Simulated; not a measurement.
## SCF settings study, Ni

We look at Ni: an experimental structure (space group Fm-3m), with 1 atom per cell. Source: COD entry 2102275, which need not be the ambient phase.

```yaml
crystal:
  lattice:
    - [0.00000, 1.76615, 1.76615]
    - [1.76615, 0.00000, 1.76615]
    - [1.76615, 1.76615, 0.00000]
  atoms:
    - { symbol: Ni, position: [0.00000, 0.00000, 0.00000] }
```

Atoms are numbered from 1 in the order listed.

These are results of an electronic-structure code, DFT, r2SCAN, PAW, plane waves, scalar-relativistic, not measurements.

```json
{
  "Plane-wave cutoff": "500 eV",
  "k-point mesh": "13×13×13 (Γ-centred)",
  "Occupations": "Fermi–Dirac smearing, 0.1 eV",
  "Spin": "collinear, starting moments Ni1 2.00 μB"
}
```

The total moment includes the space between the atomic spheres.

The starting density is a sum of atomic densities. β is the mixing step of the charge; the magnetisation has a step of its own, which the program sets unless it is named.

r2SCAN tends to overstate moments and magnetic energies in itinerant metals. With one magnetic atom in the cell its copies can only be parallel; orders in a larger cell may lie lower. Only one magnetic start was run, with no search, so the state need not be the lowest.

The run was started with:
```sh
dft run input.yaml --threads 2 --pin off --max-ram 5120MiB --backend cpu --events-out ev --progress --plain --runs-dir out
```

Machine: 2 threads of Arm Neoverse V1, with other jobs on the host.

One run per row. The search for lower states is off throughout, and rows that name a mixer don't switch to direct minimisation unless they say so. “A, then B” is a new run with the settings A changed by B. Counts include iterations that the program adds to test a close or to solve more bands, and some failed runs stop two short of their limit.

```csv
settings,iteration limit,outcome,wall time (s),result against the default run
default SCF settings,default,converged in 15 iterations,4,reference
"linear mixing, β 0.2, no preconditioner",60,not converged after 60 iterations,10,slow
"linear mixing, β 0.2, no preconditioner, then β lowered to 0.05",60,not converged after 60 iterations,8.6,slow
"linear mixing, β 0.2, no preconditioner, then β raised to 0.5",60,not converged after 60 iterations,21,cycles
"linear mixing, β 0.2, no preconditioner, then iteration limit raised to 200",200,converged in 76 iterations,14,the same free energy
"Broyden, β 0.3, preconditioner local Kerker",60,converged in 16 iterations,4.2,the same free energy
"Broyden, β 1.0, history 4, no preconditioner",60,converged in 19 iterations,4.7,the same free energy
"linear mixing, β 0.2, Kerker",60,not converged after 60 iterations,8.4,slow
"linear mixing, β 0.2, Kerker, then β raised to 0.5",60,not converged after 60 iterations,15,slow
"linear mixing, β 0.2, Kerker, then iteration limit raised to 200",200,converged in 74 iterations,11,the same free energy
"linear mixing, β 0.2, Kerker, then mixing history raised to 8",60,converged in 18 iterations,4.3,the same free energy
"Broyden, β 1.2, history 8",60,input refused,0.03,"invalid value for `scf.mixing.beta`: must be finite and in (0, 1]; got 1.2"
"Broyden, β 1.2, history 8, then β lowered to 0.3",60,converged in 15 iterations,3.9,the same free energy
negative β,default,input refused,0.03,"invalid value for `scf.mixing.beta`: must be finite and in (0, 1]; got -0.3"
fixed occupations,60,input refused,0.12,"inconsistent input (scf.occupations.method, magnetization): a σ = 0 step fill (method: fixed, or a smearing width below the step floor) with no hard lock on the total moment puts the same N_el/2 bands in each spin channel, [...]"
cutoff 250 eV,60,converged in 17 iterations,2.2,"free energy shifted by +2439 meV/atom, so these numbers say nothing of the material, pressure 1.2 GPa against -9.0, moments Ni1 0.74 μB against Ni1 0.81"
"Broyden, β 2.0, history 8",60,input refused,0.03,"invalid value for `scf.mixing.beta`: must be finite and in (0, 1]; got 2"
```

With the default settings (Broyden mixing, preconditioner none) the run converges, spin-polarised, site moments Ni1 0.81 μB, total 0.74 μB per cell, no gap on the k-mesh. At the default threshold and band count the same state takes 15 iterations at best (“default SCF settings”) and 76 at worst (“linear mixing, β 0.2, no preconditioner, then iteration limit raised to 200”). 9 of 17 runs gave no result.
